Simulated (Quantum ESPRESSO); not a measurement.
# ZrS2 (P-3m1) in Quantum ESPRESSO: a series of runs

One crystal, ZrS2, is run at these levels: PBE, HSE06; tasks: single point.

Everything below comes from runs of Quantum ESPRESSO 7.5. Logs are shortened: lines on timing, memory, paths and dates and some standing lists are left out, and cuts for length are marked.

## 1. Starting point

Symmetry: P-3m1, No. 164, trigonal system. The conventional cell has a = 3.691 Å, b = 3.691 Å, c = 6.041 Å, α = 90.00°, β = 90.00°, γ = 120.00°. Zr (site symmetry -3m) has 6 S at 2.57 Å as nearest neighbours. Around S (site symmetry 3m) lie 3 Zr at 2.57 Å.

The cell is a database's computed one.

## 2. Single point, PBE

The input, pw.in:

```
&CONTROL
  calculation = 'scf'
  prefix = 'pwscf'
  outdir = './tmp'
  pseudo_dir = './pseudo'
  tprnfor = .true.
  tstress = .true.
  disk_io = 'nowf'
/
&SYSTEM
  ibrav = 0
  nat = 3
  ntyp = 2
  ecutwfc = 66
  nbnd = 19
  occupations = 'smearing'
  smearing = 'fd'
  degauss = 0.00367493
/
&ELECTRONS
  conv_thr = 6d-10
  electron_maxstep = 120
  mixing_beta = 0.5
/
ATOMIC_SPECIES
Zr    91.2240 Zr_ONCV_PBE-1.2.upf
S     32.0600 S_ONCV_PBE-1.2.upf
CELL_PARAMETERS angstrom
   3.6913825498    0.0000000000    0.0000000000
  -1.8456912749    3.1968310632    0.0000000000
   0.0000000000    0.0000000000    6.0410770100
ATOMIC_POSITIONS crystal
Zr     0.0000000000    0.0000000000    0.0000000000
S      0.3333333333    0.6666666667    0.2379099700
S      0.6666666667    0.3333333333    0.7620900300
K_POINTS automatic
5 5 3 0 0 0
```

Potentials or basis: SG15 PBE 1.2.

The run is started by

```bash
OMP_NUM_THREADS=1 mpirun -n 2 pw.x -nk 2 -in pw.in > pw.out
```

pw.out:

```text
This program is part of the open-source Quantum ESPRESSO suite
     for quantum simulation of materials; please cite
[... 13 lines left out ...]
     --------------------
     sticks:   dense  smooth     PW     G-vecs:    dense   smooth      PW
     Sum         889     889    253                34811    34811    5383

     Using Slab Decomposition

     bravais-lattice index     =            0
     lattice parameter (alat)  =       6.9757  a.u.
     unit-cell volume          =     481.0827 (a.u.)^3
     number of atoms/cell      =            3
     number of atomic types    =            2
     number of electrons       =        24.00
     number of Kohn-Sham states=           19
     kinetic-energy cutoff     =      66.0000  Ry
     charge density cutoff     =     264.0000  Ry
     scf convergence threshold =      6.0E-10
     mixing beta               =       0.5000
     number of iterations used =            8  plain     mixing
     Exchange-correlation= PBE
                           (   1   4   3   4   0   0   0)

     celldm(1)=   6.975702  celldm(2)=   0.000000  celldm(3)=   0.000000
     celldm(4)=   0.000000  celldm(5)=   0.000000  celldm(6)=   0.000000

     crystal axes: (cart. coord. in units of alat)
               a(1) = (   1.000000   0.000000   0.000000 )
               a(2) = (  -0.500000   0.866025   0.000000 )
               a(3) = (   0.000000   0.000000   1.636535 )

     reciprocal axes: (cart. coord. in units 2 pi/alat)
               b(1) = (  1.000000  0.577350 -0.000000 )
               b(2) = (  0.000000  1.154701  0.000000 )
               b(3) = (  0.000000 -0.000000  0.611047 )

     PseudoPot. # 1 for Zr read from file:
     Zr_ONCV_PBE-1.2.upf
     Pseudo is Norm-conserving, Zval = 12.0
     Generated using ONCVPSP code by D. R. Hamann
     Using radial grid of  602 points,  6 beta functions with:
                l(1) =   0
                l(2) =   0
                l(3) =   1
                l(4) =   1
                l(5) =   2
                l(6) =   2

     PseudoPot. # 2 for S  read from file:
     S_ONCV_PBE-1.2.upf
     Pseudo is Norm-conserving, Zval =  6.0
     Generated using ONCVPSP code by D. R. Hamann
     Using radial grid of  602 points,  4 beta functions with:
                l(1) =   0
                l(2) =   0
                l(3) =   1
                l(4) =   1

     atomic species   valence    mass     pseudopotential
     Zr               12.00    91.22400     Zr( 1.00)
     S                 6.00    32.06000     S ( 1.00)

     12 Sym. Ops., with inversion, found

   Cartesian axes

     site n.     atom                  positions (alat units)
         1        Zr     tau(   1) = (   0.0000000   0.0000000   0.0000000  )
         2        S      tau(   2) = (  -0.0000000   0.5773503   0.3893480  )
         3        S      tau(   3) = (   0.5000000   0.2886751   1.2471871  )

     number of k points=    12  Fermi-Dirac smearing, width (Ry)=  0.0037
                       cart. coord. in units 2pi/alat
        k(    1) = (   0.0000000   0.0000000   0.0000000), wk =   0.0266667
        k(    2) = (   0.0000000   0.0000000   0.2036824), wk =   0.0533333
        k(    3) = (   0.0000000   0.2309401   0.0000000), wk =   0.1600000
        k(    4) = (   0.0000000   0.2309401   0.2036824), wk =   0.1600000
        k(    5) = (   0.0000000   0.4618802   0.0000000), wk =   0.1600000
        k(    6) = (   0.0000000   0.4618802   0.2036824), wk =   0.1600000
        k(    7) = (   0.2000000   0.3464102   0.0000000), wk =   0.1600000
        k(    8) = (   0.2000000   0.3464102   0.2036824), wk =   0.3200000
        k(    9) = (   0.2000000   0.5773503   0.0000000), wk =   0.1600000
        k(   10) = (   0.2000000   0.5773503   0.2036824), wk =   0.3200000
        k(   11) = (   0.0000000   0.2309401  -0.2036824), wk =   0.1600000
        k(   12) = (   0.0000000   0.4618802  -0.2036824), wk =   0.1600000

     Dense  grid:    34811 G-vectors     FFT dimensions: (  40,  40,  60)

     Initial potential from superposition of free atoms

     starting charge      23.8267, renormalised to      24.0000
     Starting wfcs are random

     Self-consistent Calculation

     iteration #  1     ecut=    66.00 Ry     beta= 0.50
     Davidson diagonalization with overlap
     ethr =  1.00E-02,  avg # of iterations =  9.5

     total energy              =    -136.02703863 Ry
     estimated scf accuracy    <       0.26157076 Ry

     iteration #  2     ecut=    66.00 Ry     beta= 0.50
     Davidson diagonalization with overlap
     ethr =  1.09E-03,  avg # of iterations =  2.0

     total energy              =    -136.07787991 Ry
     estimated scf accuracy    <       0.17999916 Ry

     iteration #  3     ecut=    66.00 Ry     beta= 0.50
     Davidson diagonalization with overlap
     ethr =  7.50E-04,  avg # of iterations =  2.0

     total energy              =    -136.11958444 Ry
     estimated scf accuracy    <       0.01701270 Ry

     iteration #  4     ecut=    66.00 Ry     beta= 0.50
     Davidson diagonalization with overlap
     ethr =  7.09E-05,  avg # of iterations =  3.8

     total energy              =    -136.12196084 Ry
     estimated scf accuracy    <       0.00103303 Ry

     iteration #  5     ecut=    66.00 Ry     beta= 0.50
     Davidson diagonalization with overlap
     ethr =  4.30E-06,  avg # of iterations =  5.3

     total energy              =    -136.12205889 Ry
     estimated scf accuracy    <       0.00015888 Ry

     iteration #  6     ecut=    66.00 Ry     beta= 0.50
     Davidson diagonalization with overlap
     ethr =  6.62E-07,  avg # of iterations =  1.9

     total energy              =    -136.12209176 Ry
     estimated scf accuracy    <       0.00000086 Ry

     iteration #  7     ecut=    66.00 Ry     beta= 0.50
     Davidson diagonalization with overlap
     ethr =  3.59E-09,  avg # of iterations =  4.0

     total energy              =    -136.12209288 Ry
     estimated scf accuracy    <       0.00000073 Ry

     iteration #  8     ecut=    66.00 Ry     beta= 0.50
     Davidson diagonalization with overlap
     ethr =  3.06E-09,  avg # of iterations =  2.0

     total energy              =    -136.12209304 Ry
     estimated scf accuracy    <       0.00000004 Ry

     iteration #  9     ecut=    66.00 Ry     beta= 0.50
     Davidson diagonalization with overlap
     ethr =  1.79E-10,  avg # of iterations =  2.0

     total energy              =    -136.12209304 Ry
     estimated scf accuracy    <       0.00000002 Ry

     iteration # 10     ecut=    66.00 Ry     beta= 0.50
     Davidson diagonalization with overlap
     ethr =  6.61E-11,  avg # of iterations =  2.0

     End of self-consistent calculation

          k = 0.0000 0.0000 0.0000 (  4319 PWs)   bands (ev):

   -42.5751 -20.6354 -20.4829 -20.4829  -6.1226  -4.7263   2.2463   3.6755
     3.6755   6.3654   6.3654   6.4073   8.0294   8.0294   8.8720  11.4597
    11.4597  12.2134  12.3758

          k = 0.0000 0.0000 0.2037 (  4326 PWs)   bands (ev):

   -42.5751 -20.6357 -20.4829 -20.4829  -5.9919  -4.9315   2.8342   3.6959
     3.6959   5.3091   6.2921   6.2921   8.0105   8.0105   9.1401  11.6690
    11.6690  12.6287  13.3409

          k = 0.0000 0.2309 0.0000 (  4348 PWs)   bands (ev):

   -42.5691 -20.6173 -20.5688 -20.5015  -5.7515  -4.8160   2.7438   3.4182
     3.8850   4.5687   5.6421   6.3157   8.0372   8.9100   9.2805  11.1019
    11.4392  13.6014  14.2796

          k = 0.0000 0.2309 0.2037 (  4345 PWs)   bands (ev):

   -42.5691 -20.6175 -20.5688 -20.5015  -5.6439  -4.9556   2.8602   3.5138
     3.8637   4.5743   5.6792   5.9883   7.9796   8.9257   9.6861  10.7987
    11.3416  13.8834  14.5356

          k = 0.0000 0.4619 0.0000 (  4348 PWs)   bands (ev):

   -42.5594 -20.7053 -20.5863 -20.5313  -5.1996  -4.8201   2.4561   3.6475
     3.9879   4.0166   5.1168   5.2816   7.6979   9.5773   9.8985  11.9870
    12.0822  13.6647  14.3151

          k = 0.0000 0.4619 0.2037 (  4363 PWs)   bands (ev):

   -42.5594 -20.7053 -20.5864 -20.5313  -5.2556  -4.7463   2.3103   3.2155
     3.9261   4.3441   5.4373   5.7222   7.5610   9.5845   9.9086  11.6779
    11.8877  12.9400  13.7000

          k = 0.2000 0.3464 0.0000 (  4355 PWs)   bands (ev):

   -42.5612 -20.6565 -20.5936 -20.5481  -5.2233  -4.9157   3.1928   3.3621
     3.5618   4.1923   4.5779   5.7062   8.4267   9.0965   9.8839  10.8535
    12.2549  14.6511  15.4983

          k = 0.2000 0.3464 0.2037 (  4357 PWs)   bands (ev):

   -42.5612 -20.6564 -20.5937 -20.5481  -5.1501  -4.9912   2.9686   3.0620
     4.0320   4.4231   4.5996   5.6778   8.5172   8.8516   9.8782  11.0651
    11.7634  14.6400  15.0657

          k = 0.2000 0.5774 0.0000 (  4381 PWs)   bands (ev):

   -42.5564 -20.6974 -20.5907 -20.5774  -5.0203  -4.8053   2.5847   3.3058
     4.0123   4.3728   4.3822   5.0304   8.4496   9.6146   9.6404  11.3750
    11.9931  14.4046  14.8416

          k = 0.2000 0.5774 0.2037 (  4376 PWs)   bands (ev):

   -42.5564 -20.6974 -20.5907 -20.5776  -5.0548  -4.7679   2.5494   3.1819
     4.0307   4.3074   4.5844   5.1879   8.3241   9.5466   9.6254  11.4121
    12.4258  13.8037  14.7928

          k = 0.0000 0.2309-0.2037 (  4345 PWs)   bands (ev):

   -42.5691 -20.6175 -20.5688 -20.5015  -5.6224  -4.9853   3.0230   3.3962
     3.9140   4.6528   5.5626   5.8199   7.9902   8.9251   9.4902  10.9237
    11.6275  14.0676  14.5942

          k = 0.0000 0.4619-0.2037 (  4363 PWs)   bands (ev):

   -42.5594 -20.7053 -20.5864 -20.5313  -5.1847  -4.8344   2.3911   3.3994
     3.9627   4.3692   5.2118   5.3633   7.6357   9.6058   9.8278  11.8023
    12.5193  12.7507  14.3167

     the Fermi energy is     6.9623 ev

!    total energy              =    -136.12209304 Ry
     estimated scf accuracy    <          2.1E-10 Ry
     smearing contrib. (-TS)   =      -0.00000013 Ry
     internal energy E=F+TS    =    -136.12209292 Ry

     The total energy is F=E-TS. E is the sum of the following terms:
     one-electron contribution =     -58.08651639 Ry
     hartree contribution      =      36.01318504 Ry
     xc contribution           =     -20.83165983 Ry
     ewald contribution        =     -93.21710173 Ry

     convergence has been achieved in  10 iterations

     Forces acting on atoms (cartesian axes, Ry/au):

     atom    1 type  1   force =     0.00000000    0.00000000    0.00000000
     atom    2 type  2   force =     0.00000000    0.00000000    0.00179996
     atom    3 type  2   force =     0.00000000    0.00000000   -0.00179996

     Total force =     0.002546     Total SCF correction =     0.000018

     Computing stress (Cartesian axis) and pressure

          total   stress  (Ry/bohr**3)                   (kbar)     P=        6.97
   0.00003145  -0.00000000   0.00000000            4.63       -0.00        0.00
   0.00000000   0.00003145   0.00000000            0.00        4.63        0.00
  -0.00000000  -0.00000000   0.00007932           -0.00       -0.00       11.67

=------------------------------------------------------------------------------=
   JOB DONE.
=------------------------------------------------------------------------------=
```

It took 7.7 s on 2 MPI ranks of Arm Neoverse V2, shared host; peak memory 0.16 GiB.

What came out:

```yaml
Free_energy: -1852.0354 eV
Pressure: 0.7 GPa
Largest_force: 0.046 eV/Å
Band_gap_on_the_k_mesh: 1.15 eV, indirect (least direct gap 1.62 eV)
```

Forces in eV/Å, atoms in the order of the input:
```
Zr   0.000  0.000  0.000
S    0.000  0.000  0.046
S    0.000  0.000 -0.046
```

Stress tensor (GPa, compression positive):
```
0.46 0.00 0.00
0.00 0.46 0.00
0.00 0.00 1.17
```

Caveat: an odd mesh through Γ misses points on the zone boundary, where band edges often lie; this functional lacks dispersion, which binds the layers, so the pressure and a relaxed spacing across them are unreliable.

(Continued in part 2 of 2.)
